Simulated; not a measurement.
Wanted: the native input for a run.

| Item | Value |
| --- | --- |
| Task | single point |
| Functional | PBE |
| Potentials or basis | built-in PAW |
| Cutoff | 420 eV (not typed: the program's choice for these potentials) |
| k mesh | 10 × 10 × 5 |
| Occupations | fermi-dirac, width 0.05 eV |
| Spin | no spin polarisation |

The system is MoH.

```
CELL_PARAMETERS angstrom
2.92898 0.00000 0.00000
-1.46449 2.53657 0.00000
0.00000 0.00000 5.13978
ATOMIC_POSITIONS crystal
Mo 0.00964 0.98705 0.49505
Mo 0.00805 0.00334 0.00408
H 0.67166 0.34257 0.75164
H 0.32010 0.66496 0.24494
```

The cell comes from a database or a generator and needn't be the stable form of this composition.

The cell isn't the ideal one: atoms moved at random, drawn with an rms of 0.05 Å.

The input as run:

input.yaml

```yaml
crystal:
  lattice:
    - [2.9289778462, 0.0, 0.0]
    - [-1.4644889231, 2.536569222, 0.0]
    - [0.0, 0.0, 5.139776]
  atoms:
    - { symbol: Mo, position: [0.00964, -0.012953, 0.495052] }
    - { symbol: Mo, position: [0.008055, 0.003345, 0.004078] }
    - { symbol: H, position: [0.67166, 0.342572, 0.751641] }
    - { symbol: H, position: [0.320101, 0.664959, 0.244935] }
hamiltonian:
  xc: pbe
  pseudopotentials: { kind: paw }
kpoints:
  mp_grid: { grid: [10, 10, 5] }
scf:
  occupations: { method: fermi_dirac, width: 0.05 }
output:
  forces: true
  stress: true
  eigenvalues: true
```

Potentials or basis: built-in PAW.

The run is started by

```console
$ dft run input.yaml --threads 2 --pin off --max-ram 5120MiB --backend cpu --events-out ev --progress --plain --runs-dir out
```

Results of the run:

The pressure is -2.9 GPa. The largest force is 0.165 eV/Å. The band gap on the k mesh is none (metal or under the smearing width).

Wall time 5.2 s on 2 threads of AMD EPYC 7R43 64-Core Processor (Zen 3), on a shared host, peak memory 0.5 GiB.
